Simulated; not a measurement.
Runs of the program on FeSb. The structure is hexagonal, space group P6_3/mmc (No. 194). The conventional cell has a = 4.060 Å, b = 4.060 Å, c = 5.130 Å, α = 90.00°, β = 90.00°, γ = 120.00°. Sb (site symmetry -6m2) has 6 Fe at 2.67 Å as nearest neighbours. Around Fe (site symmetry -3m) lie 2 Fe at 2.56 Å and 6 Sb at 2.67 Å.

| task | level | cell | smearing | points for each segment of the path | gap on the mesh (eV) | pressure (GPa) | moment (μB) | relaxed volume (Å³/atom) |
| --- | --- | --- | --- | --- | --- | --- | --- | --- |
| relaxation of cell and atoms | BLYP+D3(BJ) | relaxed | fermi-dirac 0.05 eV | - | - | 0.0 | 2.22 | (a) |
| relaxation of cell and atoms | revPBE | relaxed | fermi-dirac 0.05 eV | - | - | 0.0 | 2.87 | 17.96 |
| single point | PBE | as given | gaussian 0.029 eV | - | none | -3.7 | 3.08 | - |
| relaxation of cell and atoms | PBEsol+D4 | relaxed | fermi-dirac 0.05 eV | - | - | 0.0 | 2.19 | 16.38 |
| relaxation of cell and atoms | PBEsol+D3(BJ) | relaxed | fermi-dirac 0.05 eV | - | none | 0.0 | 2.15 | 16.16 |
| relaxation of cell and atoms | PBE+D4 | relaxed | fermi-dirac 0.05 eV | - | - | 0.0 | 2.26 | (b) |
| band structure | revPBE | as given | fermi-dirac 0.05 eV | 14 | none | -1.6 | 3.07 | - |
| relaxation of cell and atoms | BLYP+D4 | relaxed | fermi-dirac 0.05 eV | - | none | 0.0 | 2.26 | 17.28 |
| relaxation of cell and atoms | revPBE+D4 | relaxed | fermi-dirac 0.05 eV | - | - | 0.0 | 2.26 | 16.78 |
| band structure | BLYP | as given | fermi-dirac 0.05 eV | 14 | none | 2.0 | (c) | - |

Alike in all rows: potentials or basis built-in PAW; spin collinear, ferromagnetic start; k mesh 8 × 8 × 5; cutoff (eV) 420.

Estimate the missing entries.

(a) 17.00; (b) 16.88; (c) 2.61.

Caveats: only a ferromagnetic start was run, and an antiferromagnetic order may lie lower in energy; the PAW data sets come from PBE, with cores solved anew for the run's functional, which leaves a small shift of forces and pressure (some runs); the plane-wave basis is chosen anew once the cell has moved, so the energies of steps on either side of that aren't comparable (some runs); pairwise dispersion overbinds metals, which lowers pressure and volume (some runs); spin-orbit coupling is left out, which moves the levels of the heavy elements (some runs); the volume moved by -11 % from the deposited cell, more than functionals usually miss (some runs); the volume moved by -12 % from the deposited cell, more than functionals usually miss (some runs).

A k mesh can miss the band edges, and the runs leave out spin-orbit coupling on Sb.

A gap of «none» marks a metal or a gap under the smearing width.

Run times: 10 timed runs behind this (inputs of 4 atoms) took 7.2 to 31 s of wall time each (median 23 s), on 2 threads of AMD EPYC 9R45 (Zen 5) or Intel Xeon Platinum 8375C (Ice Lake). Among them: BLYP band structure, 7.2 s; revPBE cell relaxation, 9.5 s; BLYP+D3(BJ) cell relaxation, 23 s; PBE+D4 cell relaxation, 23 s; BLYP+D4 cell relaxation, 25 s; revPBE+D4 cell relaxation, 31 s. Launch command: `dft run input.yaml --threads 2 --pin off --max-ram 5632MiB --backend cpu --events-out ev --progress --plain --runs-dir out`. This isn't a like-for-like benchmark. The hosts were shared, and the program was a development build.
